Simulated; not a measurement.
# CaGe2 (R-3m): convergence with n extra bands

Aim: find how far n extra bands must go before the results for CaGe2 settle, at PBE. This setting moves, with any that are tied to it; all else stays.

Everything below comes from runs of the program. Logs are shortened: lines on timing, memory, paths and dates and some standing lists are left out, and cuts for length are marked.

### 1 The crystal as given

Symmetry: R-3m, No. 166, trigonal system. Conventional cell: a = 3.975 Å, b = 3.975 Å, c = 15.743 Å, α = 90.00°, β = 90.00°, γ = 120.00°. Ge (site symmetry 3m) is surrounded by 3 Ge at 2.54 Å. Ca (site symmetry -3m) is surrounded by 8 Ge at 3.09 to 3.17 Å.

The cell comes from a database or a generator and needn't be the stable form of this composition.

### 2 With n extra bands 1

Input file input.yaml:

```yaml
crystal:
  lattice:
    - [1.9876862757, 1.1475912063, 5.24761059]
    - [-1.9876862757, 1.1475912063, 5.24761059]
    - [0.0, -2.2951824126, 5.24761059]
  atoms:
    - { symbol: Ge, position: [0.201476, 0.201476, 0.201476] }
    - { symbol: Ge, position: [0.798524, 0.798524, 0.798524] }
    - { symbol: Ca, position: [0.0, 0.0, 0.0] }
hamiltonian:
  xc: pbe
  pseudopotentials: { kind: nc }
kpoints:
  mp_grid: { grid: [7, 7, 7] }
scf:
  occupations: { method: fermi_dirac, width: 0.1 }
  n_extra_bands: 1
output:
  forces: true
  stress: true
  eigenvalues: true
```

Potentials or basis: NC with PseudoDojo standard (PBE files).

Run with:

```console
$ dft run input.yaml --threads 2 --pin off --max-ram 5632MiB --backend cpu --events-out ev --progress --plain --runs-dir out
```

The program printed:

```text
Warning: RAYON_NUM_THREADS=2 ignored (pool sized by the plan → 2); use --threads N
basis.fft_grid_basis auto: the FFT boxes are laid along the combinations [[1, 0, -1], [0, 1, -1], [0, 0, 1]] of the cell's own vectors, 3.975, 3.975 and 5.728 Å long. The dense box has 45×45×64 points. Along the cell's own vectors, as sized, it would have 64×64×64, 2.02 times as many. Of the 12 symmetry operations that the crystal satisfies within crystal.symmetry.tolerance (time reversal apart; of a slab, those that keep its plane) the dense box along the cell's own vectors carries 12, and the one as laid loses 8 of those. basis.fft_grid_basis: typed keeps the cell's own vectors: state it where this run's energies or levels are differenced outside the engine with another run's, or held beside a run that keeps those vectors.
scf.n_extra_bands = 1 over 19 filled bands (N_el = 38.0): the run solves 20 bands
Engine: dft, x86_64-unknown-linux-gnu
Pseudopotentials: kind: nc
Pseudopotential: Ge, nc, valence charge 14, recommended cutoff 1061.244064 eV (normal), Ge.nc.paw
Pseudopotential: Ca, nc, valence charge 10, recommended cutoff 925.187132 eV (normal), Ca.nc.paw (PseudoDojo's, or run here from an input of PseudoDojo's: the run reads no file of this project's for it)
Functional definition: PBE
  parameter kappa = 0.804
  parameter beta = 0.06672455060314922
  exchange = pbe_x(kappa = kappa, mu = beta*pi^2/3)
  correlation = pbe_c(beta = beta)
Crystal: 3 atoms, lattice volume = 71.820 Å³
Basis set: ecut = 1061.244064 eV, 5643 PW (Γ), FFT grids on a1−a3, a2−a3, a3, exchange–correlation on 90×90×128 points (8 copies of the dense FFT grid, shifted against one another)
Bands: 20, of which v1, the nominal top of the filled ones, is band 19 counted from 1 (18 counted from 0)
Symmetry: 12 space group operations
Space group: R-3m (ITA 166), of the structure as read, at distance tolerance 4.2e-5 Å
k-points: 44 of 343
Non-local potential: Ge, projectors of the file, l = 0: 2, l = 1: 2, l = 2: 2
Non-local potential: Ca, projectors of the file, l = 0: 2, l = 1: 2, l = 2: 2
Initial density: superposition of atomic densities (chi_scale 0.1, normalization cell, long waves kept (reshape's long-wave potential 0.01 eV rms))
Initial wavefunctions: pseudopotential atomic-orbital guess
Functional: x = pbe(κ = 0.804, μ = 0.2195149727645171), c = pbe(β = 0.06672455060314922)
SCF iter   1: F=—  HF=-5917.584896 eV  |F-HF|=—  |Δ(HF+E_count)|=         —  Δρ=6.03e-2  dr2=6.13e0  ethr=3.10e-3  ⟨swp⟩=11.2  Hψ=5946  notcnv=0
preconditioner: auto → Kerker (q_TF=auto, 2.454 Å⁻¹)  [metal: Δε(μ)=0.098 eV  Ē_g=17.976 eV  σ=0.100 eV  W_gap=0.24  n_scr=22 (ndim 8)  ℏωp=26.3 eV  f_vac=0.000  D(μ)=1.37/eV (n_scr^D=2)]
SCF iter   2: F=—  HF=-5916.385333 eV  |F-HF|=—  |Δ(HF+E_count)|=    1.20e0  Δρ=2.78e-2  dr2=1.39e0  ethr=3.10e-3  ⟨swp⟩=2.8  Hψ=2221  notcnv=0
SCF iter   3: F=—  HF=-5916.028164 eV  |F-HF|=—  |Δ(HF+E_count)|=   3.57e-1  Δρ=8.63e-3  dr2=1.38e-1  ethr=3.10e-3  ⟨swp⟩=3.0  Hψ=1405  notcnv=0
SCF iter   4: F=—  HF=-5915.996906 eV  |F-HF|=—  |Δ(HF+E_count)|=   3.13e-2  Δρ=3.02e-3  dr2=9.84e-3  ethr=3.63e-4  ⟨swp⟩=2.4  Hψ=1412  notcnv=0
SCF iter   5: F=—  HF=-5915.996400 eV  |F-HF|=—  |Δ(HF+E_count)|=   5.06e-4  Δρ=8.36e-4  dr2=7.46e-4  ethr=2.59e-5  ⟨swp⟩=2.0  Hψ=1146  notcnv=0
SCF iter   6: F=—  HF=-5915.996736 eV  |F-HF|=—  |Δ(HF+E_count)|=   3.36e-4  Δρ=2.67e-4  dr2=4.40e-5  ethr=1.96e-6  ⟨swp⟩=2.5  Hψ=1524  notcnv=0
SCF iter   7: F=—  HF=-5915.996851 eV  |F-HF|=—  |Δ(HF+E_count)|=   1.15e-4  Δρ=8.23e-5  dr2=3.90e-6  ethr=1.16e-7  ⟨swp⟩=2.5  Hψ=1668  notcnv=0
SCF iter   8: F=—  HF=-5915.996854 eV  |F-HF|=—  |Δ(HF+E_count)|=   2.76e-6  Δρ=2.02e-5  dr2=5.62e-7  ethr=1.03e-8  ⟨swp⟩=2.1  Hψ=1599  notcnv=0
SCF iter   9: F=-5915.996854 eV  HF=-5915.996854 eV  |F-HF|=4.73e-8  |Δ(HF+E_count)|=   1.01e-7  Δρ=7.98e-6  dr2=9.75e-8  ethr=2.63e-10  ⟨swp⟩=6.3  Hψ=4485  notcnv=0
SCF 1 converged in 9 iterations: F = -5915.996854 eV  dr2 = 9.75e-8
SCF converged after 9 iterations
Free energy (F): -5915.996854 eV
Harris-Foulkes:  -5915.996854 eV  (|F-HF|=4.73e-8)
Internal energy: -5915.978862 eV  (E = F + TS)
E sigma→0 (E₀):  -5915.987858 eV
Entropy (-TS):   -0.017991 eV (-5.997 meV/atom)
Fermi energy:    9.366962 eV
--- Per-component energies (eV) ---
  E_band       = -397.076424
  E_kinetic    = 4010.287880
  E_local      = -5241.578856  (includes V_loc(G=0)·N_el)
  E_nonlocal   = -1792.591068
  E_hartree    = 1804.712142
  E_xc         = -1388.403053
  E_vxc        = -982.631103  (∫ρ·V_xc dr)
  E_ewald      = -3308.405907
  E_smearing   = -0.017991  (= −TS)
  E_closure    = 0.000000  (closes the sum)
  Σ components = -5915.996854   (vs F -5915.996854, Δ=0.00e0)
--- Forces (eV/Å), atoms counted from 1 ---
  atom   1  Ge     0.00000000    -0.00000000     0.16531122
  atom   2  Ge    -0.00000000     0.00000000    -0.16531122
  atom   3  Ca     0.00000000     0.00000000     0.00000000
  max |Σ_I F_I| component: 2.78e-17 eV/Å
--- Stress (GPa, compression-positive) ---
        1.418774      -0.000000      -0.000000
       -0.000000       1.418774      -0.000000
       -0.000000      -0.000000       1.075195
  P = ⅓ Tr σ = 1.3042 GPa (13.042 kbar)
--- Band table (eV; the first three rows and the last of 44) ---
  k-point 0: bands = ["-31.9362", "-15.2141", "-15.2141", "-15.1534", "-15.1534", "-15.0776", "-15.0195", "-15.0123", "-15.0123", "-14.9621", "-14.9621", "-12.9666", "-12.9260", "-12.9260", "-2.2869", "4.3695", "6.9296", "8.5741", "8.5741", "10.4744"]
  k-point 1: bands = ["-31.9347", "-15.2156", "-15.2087", "-15.1478", "-15.1434", "-15.0771", "-15.0298", "-15.0185", "-15.0119", "-14.9645", "-14.9622", "-12.9624", "-12.9464", "-12.9304", "-2.0461", "4.1621", "7.1659", "7.4203", "8.2226", "11.0709"]
  k-point 2: bands = ["-31.9313", "-15.2168", "-15.1925", "-15.1389", "-15.1202", "-15.0752", "-15.0532", "-15.0350", "-15.0094", "-14.9728", "-14.9629", "-12.9918", "-12.9530", "-12.9402", "-1.3576", "3.2730", "6.4228", "7.5974", "7.8383", "9.9610"]
  k-point 43: bands = ["-31.9346", "-15.2153", "-15.2084", "-15.1473", "-15.1418", "-15.0756", "-15.0305", "-15.0195", "-15.0122", "-14.9647", "-14.9623", "-12.9752", "-12.9476", "-12.9320", "-1.7824", "3.1290", "6.9385", "8.5468", "9.6308", "10.7210"]
```

It took 14 s on 2 threads of Intel Xeon at 2.50GHz (Skylake/Cascade Lake), shared host; peak memory 0.54 GiB.

What came out:

```
Free energy            : -5915.9969 eV
Pressure               : 1.3 GPa
Largest force          : 0.165 eV/Å
Band gap on the k mesh : none (metal or under the smearing width)
```

### 3 With n extra bands 2

Changes to input.yaml since step 2:

```diff
@@ -16,3 +16,3 @@
   occupations: { method: fermi_dirac, width: 0.1 }
-  n_extra_bands: 1
+  n_extra_bands: 2
 output:
```

Potentials or basis: NC with PseudoDojo standard (PBE files).

Run with:

```console
$ dft run input.yaml --threads 2 --pin off --max-ram 5632MiB --backend cpu --events-out ev --progress --plain --runs-dir out
```

It took 14 s on 2 threads of Intel Xeon at 2.50GHz (Skylake/Cascade Lake), shared host; peak memory 0.54 GiB.

What came out:

* Free energy: -5915.9969 eV
* Pressure: 1.3 GPa
* Largest force: 0.165 eV/Å
* Band gap on the k mesh: none (metal or under the smearing width)

### 4 With n extra bands 4

Changes to input.yaml since step 3:

```diff
@@ -16,3 +16,3 @@
   occupations: { method: fermi_dirac, width: 0.1 }
-  n_extra_bands: 2
+  n_extra_bands: 4
 output:
```

Run with:

```console
$ dft run input.yaml --threads 2 --pin off --max-ram 5632MiB --backend cpu --events-out ev --progress --plain --runs-dir out
```

Run time: 13 s. Hardware: 2 threads of Intel Xeon at 2.50GHz (Skylake/Cascade Lake), shared host; peak memory 0.55 GiB.

Results:

```
Free energy            : -5915.9969 eV
Pressure               : 1.3 GPa
Largest force          : 0.165 eV/Å
Band gap on the k mesh : none (metal or under the smearing width)
```

### 5 With n extra bands 8

Changes to input.yaml since step 4:

```diff
@@ -16,3 +16,3 @@
   occupations: { method: fermi_dirac, width: 0.1 }
-  n_extra_bands: 4
+  n_extra_bands: 8
 output:
```

Run with:

```console
$ dft run input.yaml --threads 2 --pin off --max-ram 5632MiB --backend cpu --events-out ev --progress --plain --runs-dir out
```

Wall time 14 s (2 threads of Intel Xeon at 2.50GHz (Skylake/Cascade Lake), shared host); peak memory 0.56 GiB.

The run converged. Its results:

```yaml
Free_energy: -5915.9969 eV
Pressure: 1.3 GPa
Largest_force: 0.165 eV/Å
Band_gap_on_the_k_mesh: none (metal or under the smearing width)
```

### 6 With n extra bands 16

Changes to input.yaml since step 5:

```diff
@@ -16,3 +16,3 @@
   occupations: { method: fermi_dirac, width: 0.1 }
-  n_extra_bands: 8
+  n_extra_bands: 16
 output:
```

Potentials or basis: NC with PseudoDojo standard (PBE files).

Run with:

```console
$ dft run input.yaml --threads 2 --pin off --max-ram 5632MiB --backend cpu --events-out ev --progress --plain --runs-dir out
```

Run time: 15 s. Hardware: 2 threads of Intel Xeon at 2.50GHz (Skylake/Cascade Lake), shared host; peak memory 0.6 GiB.

The run converged. Its results:

```yaml
Free_energy: -5915.9969 eV
Pressure: 1.3 GPa
Largest_force: 0.165 eV/Å
Band_gap_on_the_k_mesh: none (metal or under the smearing width)
```

### 7 With n extra bands 32

Changes to input.yaml since step 6:

```diff
@@ -16,3 +16,3 @@
   occupations: { method: fermi_dirac, width: 0.1 }
-  n_extra_bands: 16
+  n_extra_bands: 32
 output:
```

Run with:

```console
$ dft run input.yaml --threads 2 --pin off --max-ram 5632MiB --backend cpu --events-out ev --progress --plain --runs-dir out
```

Wall time 18 s (2 threads of Intel Xeon at 2.50GHz (Skylake/Cascade Lake), shared host); peak memory 0.69 GiB.

Results (log left out):

```yaml
Free_energy: -5915.9969 eV
Pressure: 1.3 GPa
Largest_force: 0.165 eV/Å
Band_gap_on_the_k_mesh: none (metal or under the smearing width)
```

### 8 Result

```csv
n extra bands,"energy less the tightest run, at zero smearing (meV/atom)",SCF cycles,CPU time (s),peak memory (GiB)
1,0.00,9,27,0.54
2,0.00,9,28,0.54
4,0.00,9,25,0.55
8,0.00,9,26,0.56
16,0.00,9,28,0.6
32,0.00,9,35,0.69
```

Against the tightest run, the energy stays within 1 meV/atom from 1 on. The tightest run that finished is the yardstick and may itself not be fully converged.
